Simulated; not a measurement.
# YCuO2: one run, from forces to fields

The system is YCuO2, a database structure at a slightly changed volume. Wanted, at the geometry given: gap or metal, charges, bonding, and the stress on the cell.

A COD entry behind a cell of this session may itself be a prediction, so a difference from it is no test against experiment.

All numbers below are computed with an electronic-structure code (DFT, r2SCAN, with U_eff = 4.13 eV on Cu d, U_eff = 2.11 eV on O p, collinear spin, plane waves, PAW).

## Step 1: The cell

It takes space group P6_3/mmc (No. 194, hexagonal). The conventional cell has a = 3.579 Å, b = 3.579 Å, c = 11.534 Å, α = 90.00°, β = 90.00°, γ = 120.00°. Around Y (site symmetry -3m) lie 6 O at 2.32 Å. O (site symmetry 3m) is surrounded by 1 Cu at 1.84 Å and 3 Y at 2.32 Å. Cu (site symmetry -6m2) is surrounded by 2 O at 1.84 Å.

In its conventional cell, by symmetry (the run takes the cell typed in the input):

```cif
data_structure
_symmetry_space_group_name_H-M 'P6_3/mmc'
_symmetry_Int_Tables_number 194
_cell_length_a 3.5794
_cell_length_b 3.5794
_cell_length_c 11.5341
_cell_angle_alpha 90.000
_cell_angle_beta 90.000
_cell_angle_gamma 120.000
_cell_volume 127.98
loop_
_atom_site_label
_atom_site_type_symbol
_atom_site_symmetry_multiplicity
_atom_site_Wyckoff_symbol
_atom_site_fract_x
_atom_site_fract_y
_atom_site_fract_z
_atom_site_occupancy
Y1 Y 2 a 0.00000 0.00000 0.00000 1
O1 O 4 f 0.33333 0.66667 0.09050 1
Cu1 Cu 2 c 0.33333 0.66667 0.25000 1
```

It is a restart: the density comes from an earlier run on this cell. In it: no atom with a moment over 0.3 μB. It was the lowest of 2 states met in 9 starts.

## Step 2: Self-consistent run

Contents of input.yaml:

```yaml
crystal:
  lattice:
    - [3.57938503, 0.0, 0.0]
    - [-1.78969252, 3.09983423, 0.0]
    - [0.0, 0.0, 11.53410223]
  atoms:
    - { symbol: "Y", position: [0.0, 0.0, 0.0] }
    - { symbol: "Y", position: [0.0, 0.0, 0.5] }
    - { symbol: O, position: [0.3333, 0.6667, 0.0905] }
    - { symbol: O, position: [0.6666, 0.3333, 0.5905] }
    - { symbol: O, position: [0.3333, 0.6667, 0.4095] }
    - { symbol: O, position: [0.6667, 0.3334, 0.9095] }
    - { symbol: Cu, position: [0.3333, 0.6667, 0.25] }
    - { symbol: Cu, position: [0.6666, 0.3333, 0.75] }
kpoints:
  mp_grid: { grid: [8, 8, 2], shift: [0, 0, 0] }
  band_path:
    path:
      - [0.0, 0.0, 0.0]
      - [0.50000025, -3.3e-07, 0.0]
      - [0.3333335, 0.33333283, 0.0]
      - [0.0, 0.0, 0.0]
      - [0.0, 0.0, 0.5]
      - [0.50000025, -3.3e-07, 0.5]
      - [0.3333335, 0.33333283, 0.5]
      - [0.0, 0.0, 0.5]
      - [0.50000025, -3.3e-07, 0.5]
      - [0.50000025, -3.3e-07, 0.0]
      - [0.3333335, 0.33333283, 0.5]
    npoints: 6
magnetization:
  spin_polarized: true
scf:
  occupations: { method: fermi_dirac }
  lower_state_search: "off"
  max_iter: 200
hamiltonian:
  pseudopotentials: { kind: paw }
  xc: r2scan
  hubbard:
    projectors: atomic
    sites:
      - { species: Cu, l: d, u_eff: 4.13 }
      - { species: O, l: p, u_eff: 2.11 }
basis:
  ecutwfc: 500
  fft_grid_basis: typed
output:
  forces: true
  stress: true
  eigenvalues: true
  bader: true
  populations: true
  elf: true
  write_potential: true
  volumetric_format: npy
  dos:
    e_range: [-12, 8]
    de: 0.05
    projected: { site_lists: { Cu: [Cu], O: [O], "Y": ["Y"] } }
checkpoint:
  read: saved_state
```

Before running it: what results should come out? Wanted: largest force; pressure; gap; least direct gap; Bader charges; moments.

The runs gave:

| quantity | value |
| --- | --- |
| largest force | 0.082 eV/Å on O |
| pressure | -5.5 GPa |
| gap (mesh and path) | 3.50 eV, indirect |
| least direct gap | 3.80 eV |
| Bader charges | Y +2.28, O -1.42, Cu +0.55 e |
| moments | none |

**Reading.** The levels show a gap of 3.50 eV, with the least direct gap at 3.80 eV; within 0.7 eV of the edges the states project mainly on Cu d (58 %) and O p (29 %) below and Y d (27 %) and Cu s (15 %) above. Y loses most charge (+2.28 e on average) and O gains most (-1.42 e). At -5.5 GPa the cell is stretched and would shrink. No moment forms.

Caveats: an input typed no starting moments.

The run behind this (8 atoms in its input) took 2.3 min (wall time) on one thread (processor not recorded). The program was a development build.
